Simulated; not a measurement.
**WO₃: computed properties**

Method: DFT PBE, scalar-relativistic, plane waves, PAW.

Plane waves to 420 eV, a k mesh through Γ of 8×8×8 on the computed 4-atom cell and Gaussian smearing (0.02 eV); no spin polarisation.

The structure is relaxed at this level of theory with its symmetry kept. This form isn't the usual stable structure of the compound.

The structure is cubic, space group Pm-3m (No. 221). Conventional cell: a = 3.826 Å, b = 3.826 Å, c = 3.826 Å, α = 90.00°, β = 90.00°, γ = 90.00°. W (site symmetry m-3m) is surrounded by 6 O at 1.91 Å. O (site symmetry 4/mmm) has 2 W at 1.91 Å as nearest neighbours.

* Volume per atom: 14.00 Å³
* Formation energy from the elements' standard states (uncorrected): -2.133 eV/atom
* Kohn–Sham band gap: 0.63 eV, indirect from (0.484, -0.500, -0.500) to Γ
* Löwdin character of the top 1 eV of the valence band: O 2p 99 %
* Löwdin character of the lowest 1 eV of the conduction band: W 5d 82 %, O 2p 17 %
* Electron masses at the edge by Cartesian direction of the standard setting (m_e; degenerate bands sorted by energy; no spin-orbit coupling): x: 20, 0.16, 0.16; y: 20, 0.16, 0.16; z: 20, 0.16, 0.16
* Hole masses at the edge by Cartesian direction of the standard setting (m_e; degenerate bands sorted by energy; no spin-orbit coupling): x: 25, 1.1, 1.1; y: 1.3, 6.6, 1.2; z: 1.3, 6.6, 1.2
* Bulk modulus: 233 GPa
* Its pressure derivative: 4.5
* Electronic dielectric constant xx, yy, zz of the standard setting (independent particles): 9.3, 9.3, 9.3
* Bader charges (e): W (1 in the cell) 3.10, O (3 in the cell) -1.03

Spin-orbit coupling is left out, which matters for the bands of heavy elements.

Timing: 13 of the runs behind this took 1.8 to 41 s of wall time each (median 2.5 s), on one thread of Arm Neoverse V2 (where recorded). Of these: PBE single point (8 runs), 1.8 to 41 s each; PBE cell relaxation, 14 s. Launch command of the longest: `dft run input.yaml --threads 1 --pin off --max-ram 2560MiB --backend cpu --events-out ev --progress --plain --runs-dir out`. The times give a sense of scale, and aren't a controlled comparison. Some hosts were shared, so the times are rough. The program was a development build.
